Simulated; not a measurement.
Crystal: InGaP2.

```
In Ga P
1.0
     2.02737    1.17050    6.63434
    -2.02737    1.17050    6.63434
     0.00000   -2.34101    6.63434
In Ga P
1 1 2
Direct
  0.49975 0.49975 0.49975
  0.99978 0.99978 0.99978
  0.37004 0.37004 0.37004
  0.88043 0.88043 0.88043
```

The cell comes from a database or a generator and needn't be the stable form of this composition.

Base run:

* Program: an electronic-structure code
* Functional: r2SCAN
* Potentials or basis: built-in PAW
* Cutoff: 500 eV (not typed: the program's choice for these potentials)
* k mesh: 8 × 8 × 8
* Occupations: fermi-dirac, width 0.05 eV
* Spin: no spin polarisation

Its results: band gap on the k mesh 0.95 eV, direct; pressure -1.9 GPa; largest force 0.048 eV/Å.

Problem. The run is repeated on the same cell with these changes: functional from r2SCAN to LDA; cutoff from 500 eV (not typed: the program's choice for these potentials) to 420 eV (not typed: the program's choice for these potentials). What comes out?

Solution. Band gap on the k mesh 0.36 eV, direct; pressure -4.4 GPa; largest force 0.070 eV/Å.

r2SCAN gives the wider gap, since meta-GGAs in the generalised Kohn-Sham scheme recover part of the derivative discontinuity.

Caveats: spin-orbit coupling is left out, which moves the levels of the heavy elements; the PAW data sets come from PBE, with cores solved anew for the run's functional, which leaves a small shift of forces and pressure.

Wall-clock times with 4 atoms in the input: LDA band structure, 26 s; r2SCAN band structure, 37 s. They ran on one thread of Intel Xeon at 2.3 GHz. Launch command: `dft run input.yaml --threads 1 --pin off --max-ram 3584MiB --backend cpu --events-out ev --progress --plain --runs-dir out`. Each time covers all that its run computed. The hosts were shared, so the times are rough. The program was a development build.
